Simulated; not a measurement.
# MoP (P-6m2): a series of runs

One crystal, MoP, is run at these levels: r2SCAN+D3(BJ)+U, RPBE+D3(BJ)+U; tasks: projected density of states, single point, Wannier functions.

Program: an electronic-structure code. These are calculated values, not measurements. Logs are shortened: lines on timing, memory, paths and dates and some standing lists are left out, and cuts for length are marked.

### Step 1. Starting point

Symmetry: P-6m2, No. 187, hexagonal system. The conventional cell has a = 3.223 Å, b = 3.223 Å, c = 3.191 Å, α = 90.00°, β = 90.00°, γ = 120.00°. Around Mo (site symmetry -6m2) lie 6 P at 2.45 Å. P (site symmetry -6m2) is surrounded by 6 Mo at 2.45 Å.

### Step 2. Projected density of states, r2SCAN+D3(BJ)+U, spin-orbit coupling, no magnetisation

Contents of input.yaml:

```yaml
crystal:
  lattice: { a: 3.223, b: 3.223, c: 3.191, alpha: 90.0, beta: 90.0, gamma: 120.0 }
  space_group: 187
  reduce_to_primitive: true
  atoms:
    - { symbol: Mo, wyckoff: "1a", position: [0.0, 0.0, 0.0] }
    - { symbol: P, wyckoff: "1d", position: [0.3333333333, 0.6666666667, 0.5] }
hamiltonian:
  xc: r2scan
  pseudopotentials: { kind: paw_fr }
  dispersion: d3bj
  hubbard: { sites: [{ species: Mo, l: d, u_eff: 6.2 }] }
magnetization:
  noncollinear: true
  spin_orbit: true
kpoints:
  mp_grid: { grid: [10, 10, 8] }
scf:
  occupations: { method: fermi_dirac, width: 0.1 }
  n_extra_bands: 6
output:
  forces: true
  stress: true
  eigenvalues: true
  dos: { projected: true, de: 0.05, nscf_kmesh: { grid: [15, 15, 12] } }
```

Potentials or basis: built-in PAW.

The run is started by

```sh
$ dft run input.yaml --threads 1 --pin off --max-ram 2560MiB --backend cpu --events-out ev --progress --plain --runs-dir out
```

The program printed:

```text
Warning: the engine holds no damping parameters fitted to this dispersion correction and functional, so the run takes those fitted to r2scan beside the three-body term, which d3bj leaves out (hamiltonian.dispersion, under Limitations)
Warning: RAYON_NUM_THREADS=1 ignored (pool sized by the plan → 1); use --threads N
crystal.space_group: 187 is read as P-6m2: the typed cell holds Mo1P1 (Mo 1a, P 1d). Least distances (Å): Mo–Mo 3.191, Mo–P 2.451, P–P 3.191
crystal.space_group generates its sites in this order, which a site index counts, at these fractional coordinates of the primitive cell where crystal.reduce_to_primitive is true, and else of the cell that is read (crystal.supercell repeats the list replica by replica, and crystal.defects acts on that): 0: Mo [0.000000, 0.000000, 0.000000]; 1: P [0.333333, 0.666667, 0.500000];
Mo: projections on atomic orbitals take those of the free atom [Ar 3d10] 4s2 4p6 4d5 5s1, of charge +0.00 (hamiltonian.pseudopotentials.projection_atoms); the dataset's partial waves leave at most 3.4e-8 of an orbital's norm unspanned inside its sphere
P: projections on atomic orbitals take those of the free atom [Ne] 3s2 3p3, of charge +0.00 (hamiltonian.pseudopotentials.projection_atoms); the dataset's partial waves leave at most 7.7e-12 of an orbital's norm unspanned inside its sphere
scf.n_extra_bands = 6 over 19 filled bands (N_el = 19.0): the run solves 25 bands
Engine: dft, aarch64-unknown-linux-gnu
Pseudopotentials: kind: paw_fr
Pseudopotential: Mo, paw_fr, valence charge 14, recommended cutoff 500 eV (meta_gga), Mo.paw#standard-fr
Pseudopotential: P, paw_fr, valence charge 5, recommended cutoff 500 eV (meta_gga), P.paw#standard-fr
Functional definition: r2SCAN
  parameter k0 = 0.174
  parameter k1 = 0.065
  parameter a1 = 4.9479
  exchange = r2scan_x(k0 = k0, k1 = k1, a1 = a1)
  correlation = r2scan_c
non-collinear run that drives no moment, with spin-orbit: no starting moment large enough to seed its density (crystal.atoms[].spin), no starting occupations that ask for one, no magnetisation constraint and no magnetic field, so the semilocal B_xc is pinned to zero
Crystal: 2 atoms, lattice volume = 28.706 Å³
Basis set: ecut = 500 eV, 737 PW (Γ), exchange–correlation on 96×96×96 points (64 copies of the dense FFT grid, shifted against one another)
Bands: 25, of which v1, the nominal top of the filled ones, is band 19 counted from 1 (18 counted from 0)
Symmetry: 12 space group operations + 12 with time reversal
Magnetic group: BNS 187.210 (UNI 1440), of the structure as read, at distance tolerance 3.1e-5 Å
k-points: 70 of 800 (time reversal used)
Projection manifold: j_resolved (fully-relativistic pseudo-atomic orbitals)
Non-local potential: Mo, projectors of the file, l = 0: 3, l = 1: 4, l = 2: 4, l = 3: 2
Non-local potential: P, projectors of the file, l = 0: 2, l = 1: 4, l = 2: 4
PAW form: soft (Blöchl's): semilocal exchange-correlation on the pseudo side does not see the compensation charge
PAW frozen core: Mo, regenerated for the run's functional (the file was generated under x = pbe(κ = 0.804, μ = 0.2195149727645171), c = pbe(β = 0.06672455060314922))
PAW frozen core: P, regenerated for the run's functional (the file was generated under x = pbe(κ = 0.804, μ = 0.2195149727645171), c = pbe(β = 0.06672455060314922))
PAW one-centre angular grid: Mo, 590 points (default); XC on 224 Gauss nodes
PAW one-centre angular grid: P, 302 points (default); XC on 160 Gauss nodes
Initial density: superposition of atomic densities (chi_scale 0.1, normalization cell, long waves kept (reshape's long-wave potential 0.00 eV rms))
Initial wavefunctions: pseudopotential atomic-orbital guess
Functional: x = r2scan, c = r2scan; τ floored in thin density (d = 2e-4 eV/Å³)
SCF iter   1: F=—  HF=-5715.813579 eV  |F-HF|=—  |Δ(HF+E_count)|=         —  Δρ=9.41e-2  dr2=3.65e0  dr2_τ=4.36e-2  dr2_m=0.00e0 (ungated)  ethr=3.10e-3  |M|=0.00e0 ∫|m|=0.00e0 μB  |m|>n=0.0e0 m-floor=0.0e0 τ_xc=0.0e0  β_m=0.30  ⟨swp⟩=7.1  Hψ=9856  notcnv=0
preconditioner: auto → none  [metal: Δε(μ)=0.020 eV  Ē_g=8.533 eV  σ=0.100 eV  W_gap=0.05  n_scr=8 (ndim 8)  ℏωp=23.0 eV  f_vac=0.000  D(μ)=0.75/eV (n_scr^D=2)  sad-step TF]
SCF iter   2: F=—  HF=-5715.301149 eV  |F-HF|=—  |Δ(HF+E_count)|=   5.12e-1  Δρ=5.91e-2  dr2=1.29e0  dr2_τ=8.23e-3  dr2_m=0.00e0 (ungated)  ethr=3.10e-3  |M|=0.00e0 ∫|m|=0.00e0 μB  |m|>n=0.0e0 m-floor=0.0e0 τ_xc=0.0e0  β_m=0.52  ⟨swp⟩=2.9  Hψ=3811  notcnv=0  defer=3
SCF iter   3: F=—  HF=-5715.195884 eV  |F-HF|=—  |Δ(HF+E_count)|=   1.05e-1  Δρ=1.48e-2  dr2=4.22e-2  dr2_τ=1.10e-3  dr2_m=0.00e0 (ungated)  ethr=3.10e-3  |M|=0.00e0 ∫|m|=0.00e0 μB  |m|>n=0.0e0 m-floor=0.0e0 τ_xc=0.0e0  β_m=0.76  ⟨swp⟩=2.8  Hψ=3470  notcnv=0  defer=3
SCF iter   4: F=—  HF=-5715.259152 eV  |F-HF|=—  |Δ(HF+E_count)|=   6.33e-2  Δρ=5.12e-3  dr2=6.00e-3  dr2_τ=8.92e-5  dr2_m=0.00e0 (ungated)  ethr=2.22e-4  |M|=0.00e0 ∫|m|=0.00e0 μB  |m|>n=0.0e0 m-floor=0.0e0 τ_xc=0.0e0  β_m=0.87  ⟨swp⟩=2.1  Hψ=3502  notcnv=0  defer=3
SCF iter   5: F=—  HF=-5715.267119 eV  |F-HF|=—  |Δ(HF+E_count)|=   7.97e-3  Δρ=1.50e-3  dr2=6.10e-4  dr2_τ=1.32e-5  dr2_m=0.00e0 (ungated)  ethr=3.16e-5  |M|=0.00e0 ∫|m|=0.00e0 μB  |m|>n=0.0e0 m-floor=0.0e0 τ_xc=0.0e0  β_m=0.93  ⟨swp⟩=2.2  Hψ=2625  notcnv=0  defer=3
SCF iter   6: F=—  HF=-5715.268208 eV  |F-HF|=—  |Δ(HF+E_count)|=   1.09e-3  Δρ=9.46e-4  dr2=3.52e-4  dr2_τ=6.44e-6  dr2_m=0.00e0 (ungated)  ethr=3.21e-6  |M|=0.00e0 ∫|m|=0.00e0 μB  |m|>n=0.0e0 m-floor=0.0e0 τ_xc=0.0e0  β_m=0.88  ⟨swp⟩=2.0  Hψ=2973  notcnv=0  defer=3
SCF iter   7: F=—  HF=-5715.268207 eV  |F-HF|=—  |Δ(HF+E_count)|=   2.55e-7  Δρ=2.71e-4  dr2=2.80e-5  dr2_τ=1.01e-7  dr2_m=0.00e0 (ungated)  ethr=1.85e-6  |M|=0.00e0 ∫|m|=0.00e0 μB  |m|>n=0.0e0 m-floor=0.0e0 τ_xc=0.0e0  β_m=0.94  ⟨swp⟩=2.2  Hψ=2430  notcnv=0  defer=3
SCF iter   8: F=—  HF=-5715.268225 eV  |F-HF|=—  |Δ(HF+E_count)|=   1.76e-5  Δρ=3.75e-5  dr2=4.09e-7  dr2_τ=4.48e-8  dr2_m=0.00e0 (ungated)  ethr=1.47e-7  |M|=0.00e0 ∫|m|=0.00e0 μB  |m|>n=0.0e0 m-floor=0.0e0 τ_xc=0.0e0  β_m=0.97  ⟨swp⟩=2.5  Hψ=2954  notcnv=0  defer=3
SCF iter   9: F=—  HF=-5715.268232 eV  |F-HF|=—  |Δ(HF+E_count)|=   6.93e-6  Δρ=2.70e-5  dr2=2.52e-7  dr2_τ=4.90e-9  dr2_m=0.00e0 (ungated)  ethr=5.26e-10  |M|=0.00e0 ∫|m|=0.00e0 μB  |m|>n=0.0e0 m-floor=0.0e0 τ_xc=0.0e0  β_m=0.95  ⟨swp⟩=8.2  Hψ=8813  notcnv=0
SCF iter  10: F=-5715.268233 eV  HF=-5715.268233 eV  |F-HF|=5.18e-8  |Δ(HF+E_count)|=   6.58e-7  Δρ=1.29e-5  dr2=8.31e-8  dr2_τ=1.03e-9  dr2_m=0.00e0 (ungated)  ethr=5.26e-10  |M|=0.00e0 ∫|m|=0.00e0 μB  |m|>n=0.0e0 m-floor=0.0e0 τ_xc=0.0e0  ⟨swp⟩=2.8  Hψ=7145  notcnv=0
SCF 1 converged in 10 iterations: F = -5715.268233 eV  dr2 = 8.31e-8
NSCF: frozen V_eff on 189 k-points
SCF converged after 10 iterations
Magnetization: |M| = 0.0000 μB,  M = (+0.0000, +0.0000, +0.0000) μB
Absolute magnetization: 0.0000 μB (∫|m|)
  site 0: m = (+0.0000, +0.0000, +0.0000) μB, |m| = 0.0000 μB  (R = 1.01 Å)
  site 1: m = (+0.0000, +0.0000, +0.0000) μB, |m| = 0.0000 μB  (R = 1.01 Å)
Free energy (F): -5715.268233 eV
Harris-Foulkes:  -5715.268233 eV  (|F-HF|=5.18e-8)
Internal energy: -5715.249219 eV  (E = F + TS)
E sigma→0 (E₀):  -5715.258726 eV
Entropy (-TS):   -0.019013 eV (-9.507 meV/atom)
Fermi energy:    16.967305 eV
--- Per-component energies (eV) ---
  E_band       = -77.126024
  E_kinetic    = 517.076152
  E_local      = -1025.722344  (includes V_loc(G=0)·N_el)
  E_nonlocal   = 175.363607
  E_hartree    = 358.264546
  E_xc         = -239.406261
  E_vxc        = -325.133339  (∫ρ·V_xc dr)
  E_hubbard    = 7.431267  (on-site DFT+U / exact-exchange correction)
  E_vhub       = -2.402093  (the Hubbard potential's part of the band-sum identity)
  E_paw        = -3787.351316  (= ΣΔE_a)
  E_vpaw       = -152.963609  (= ΣTr[D̂ρ^β])
  E_aug_tail   = 0.000005  (compensation charges beyond the density's cutoff)
  E_vtau       = 20.134049  (kinetic-family band-sum trace: ∫τ·v_τ [+ j·A + Jᵃ·Aᵃ] dr)
  E_ewald      = -1719.999773
  E_disp       = -0.593146  (pairwise vdW)
  E_core_change = -0.311956  (= ΣΔE_core)
  E_smearing   = -0.019013  (= −TS)
  E_closure    = -0.000000  (closes the sum)
  Σ components = -5715.268233   (vs F -5715.268233, Δ=0.00e0)
--- Hubbard shell moments (per corrected site; Tr N, ν in electrons; μ in μ_B) ---
  shell 0: Tr N=5.5694  μ_S=(+0.0000, +0.0000, +0.0000)  μ_L=(+0.0000, +0.0000, +0.0000)  μ=(+0.0000, +0.0000, +0.0000)  ν=0.0391 along (-0.000, +0.000, +1.000)
--- Forces (eV/Å), atoms counted from 1 ---
  atom   1  Mo    -0.00000000     0.00000000    -0.00000000
  atom   2  P     -0.00000000     0.00000000    -0.00000000
  max |Σ_I F_I| component: 2.17e-16 eV/Å
--- Stress (GPa, compression-positive) ---
       -4.369463       0.000000      -0.000000
        0.000000      -4.369463      -0.000000
        0.000000      -0.000000      -2.568366
  P = ⅓ Tr σ = -3.7691 GPa (-37.691 kbar)
--- Band table (eV; the first three rows and the last of 70) ---
  k-point 0: bands = ["-45.6065", "-45.6065", "-20.6097", "-20.6097", "-18.2292", "-18.2292", "-18.0435", "-18.0435", "2.5574", "2.5574", "13.3761", "13.3761", "13.6809", "13.6809", "13.6908", "13.6908", "16.3816", "16.3816", "16.8267", "16.8267", "17.0250", "17.0250", "21.4433", "21.4433", "21.5084"]
  k-point 1: bands = ["-45.6030", "-45.6030", "-20.6235", "-20.6235", "-18.2593", "-18.2593", "-18.0388", "-18.0388", "2.8213", "2.8213", "13.0990", "13.0990", "13.4634", "13.5295", "13.7899", "13.7899", "16.2508", "16.2508", "16.3501", "16.5126", "16.6384", "16.6384", "21.7486", "21.8773", "21.8773"]
  k-point 2: bands = ["-45.5937", "-45.5937", "-20.6586", "-20.6586", "-18.3295", "-18.3295", "-18.0275", "-18.0275", "3.5538", "3.5538", "11.5984", "11.5984", "13.7079", "13.8771", "13.9957", "13.9957", "15.3297", "15.4696", "15.4696", "15.6072", "17.4799", "17.4799", "21.4756", "21.5799", "21.5799"]
  k-point 69: bands = ["-45.5447", "-45.5447", "-20.8040", "-20.7892", "-18.4744", "-18.4618", "-18.2875", "-18.2542", "5.4584", "5.5025", "9.7123", "9.7701", "11.0334", "11.0689", "13.6400", "13.6610", "15.3668", "15.7170", "19.8122", "19.8655", "20.3779", "20.4717", "20.7636", "21.0379", "22.0897"]
Occupation matrices written to <dir>
```

It took 72 s on 1 thread of Arm Neoverse V2, shared host; peak memory 0.64 GiB.

Results:

| Item | Value |
| --- | --- |
| Free energy | -5715.2682 eV |
| Pressure | -3.8 GPa |
| Band gap on the k mesh | none (metal or under the smearing width) |
| Density of states at the Fermi level | 0.55 states/eV per cell |

Levels at points of the mesh, in eV from the Fermi level:
```
             k point  band 17  band 18  band 19  band 20  band 21  band 22  band 23  band 24
  (0.00, 0.00, 0.00)    -0.59    -0.59    -0.14    -0.14     0.06     0.06     4.48     4.48
 (0.00, 0.00, -0.50)    -1.95    -1.95    -1.49    -1.49     2.48     2.48     3.13     3.13
 (0.00, -0.50, 0.00)    -1.22    -1.22    -0.78    -0.78     1.90     1.90     3.17     3.17
(0.00, -0.50, -0.50)    -0.90    -0.90     1.59     1.59     3.10     3.10     3.83     3.83
```

States per cell in windows of 1 eV (zero at the Fermi level; states under -8 eV left out):
```csv
from (eV),total,Mo 4d j=2.5,Mo 4d j=1.5,P 3p j=1.5,P 3p j=0.5,P 3s j=0.5,Mo 5s j=0.5
-8.0,0.17,0.03,0.02,0.07,0.03,0.00,0.01
-7.0,1.38,0.29,0.22,0.51,0.24,0.03,0.07
-6.0,0.93,0.22,0.16,0.32,0.16,0.02,0.02
-5.0,1.62,0.42,0.33,0.52,0.28,0.02,0.03
-4.0,1.59,0.45,0.36,0.45,0.25,0.02,0.01
-3.0,0.94,0.35,0.36,0.11,0.06,0.01,0.02
-2.0,1.53,0.76,0.47,0.11,0.05,0.02,0.04
-1.0,0.83,0.48,0.25,0.05,0.02,0.00,0.00
0.0,0.51,0.25,0.15,0.05,0.03,0.01,0.00
1.0,0.81,0.34,0.23,0.10,0.04,0.04,0.01
2.0,2.13,0.84,0.60,0.27,0.11,0.17,0.05
3.0,1.50,0.52,0.27,0.28,0.14,0.17,0.02
4.0,0.63,0.14,0.11,0.20,0.08,0.03,0.02
5.0,0.37,0.06,0.06,0.12,0.04,0.01,0.05
6.0,0.08,0.01,0.01,0.03,0.01,0.00,0.01
7.0,0.00,0.00,0.00,0.00,0.00,0.00,0.00
```

Caveat: U without spin polarisation on a metal has little footing; pairwise dispersion overbinds metals, which lowers pressure and volume; the PAW data sets come from PBE, with cores solved anew for the run's functional, which leaves a small shift of forces and pressure; the U is typed as a test and isn't derived for this compound; the dispersion damping was fitted for another functional or another form of the correction.

### Step 3. Single point, RPBE+D3(BJ)+U, 14.35 Å³/atom

Contents of input.yaml:

```yaml
crystal:
  lattice:
    - [3.223, 0.0, 0.0]
    - [-1.6115, 2.7911998764, 0.0]
    - [0.0, 0.0, 3.191]
  atoms:
    - { symbol: Mo, position_ang: [0.0, 0.0, 0.0] }
    - { symbol: P, position_ang: [0.0, 1.860799918, 1.5955] }
hamiltonian:
  xc: rpbe
  pseudopotentials: { kind: nc, source: spms }
  dispersion: d3bj
  hubbard:
    sites: [{ species: Mo, l: d, u_eff: 2.0 }]
    projectors: ortho-atomic
    double_counting: amf
kpoints:
  mp_grid: { grid: [10, 10, 8] }
scf:
  occupations: { method: cold, width: 0.15 }
output:
  forces: true
  stress: true
  eigenvalues: true
```

Potentials or basis: SPMS NC.

The run is started by

```sh
$ dft run input.yaml --threads 1 --pin off --max-ram 2560MiB --backend cpu --events-out ev --progress --plain --runs-dir out
```

Run time: 4.2 s. Hardware: 1 thread of Arm Neoverse V2, shared host; peak memory 0.32 GiB.

It converged, with:

| Property | Result |
| --- | --- |
| Free energy | -2102.8908 eV |
| Pressure | -33.3 GPa |
| Band gap on the k mesh | none (metal or under the smearing width) |

Caveat: the potentials were made for another functional, which shifts forces and pressure; the pressure on the cell as given is tens of GPa; U without spin polarisation on a metal has little footing; pairwise dispersion overbinds metals, which lowers pressure and volume; the U is typed as a test and isn't derived for this compound.

(Continued in part 2 of 2.)
